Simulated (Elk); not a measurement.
## MnS in Elk: the effect of functional

MnS:

```xyz
2
Lattice="0.0000 2.6045 2.6045 2.6045 0.0000 2.6045 2.6045 2.6045 0.0000" Properties=species:S:1:pos:R:3 pbc="T T T"
Mn    0.0000    0.0000    0.0000
S     2.6045    2.6045    2.6045
```

Alike in all runs:

```yaml
Program: Elk 11.2.3 (patched build)
Task: band structure
Potentials_or_basis: APW+lo
rgkmax: 8
k_mesh: 9 × 9 × 9
Occupations: fermi-dirac, width 0.05 eV
Spin: collinear spin, ferromagnetic start
Seed_fields_in_the_spheres: "[4.0, 0.0] a.u."
```

Task: One run gave: moment 4.98 μB. Which functional did it use?
A. PBEsol
B. TB-mBJ
C. PBE
D. LDA

Result: B.

| functional | moment (μB) |
| --- | --- |
| PBEsol | 4.68 |
| LDA | 4.56 |
| PBE | 4.71 |
| TB-mBJ | 4.98 |

Caveats: no other magnetic states were tried; a cell with one magnetic atom can't hold antiferromagnetic order, which such compounds often take; this is a model potential without an energy functional, so only levels have meaning (some runs); the moments came out against the seed fields (some runs); their overall sign has no meaning (some runs).

Wall times with 2 atoms in the input: PBEsol band structure, 16 s; PBE band structure, 18 s; LDA band structure, 20 s; TB-mBJ band structure, 92 s. They ran on 4 threads of AMD EPYC 9R45 (Zen 5). Launch command: `OMP_NUM_THREADS=4 elk`. The times give a sense of scale, and aren't a controlled comparison. The hosts were shared with other jobs.
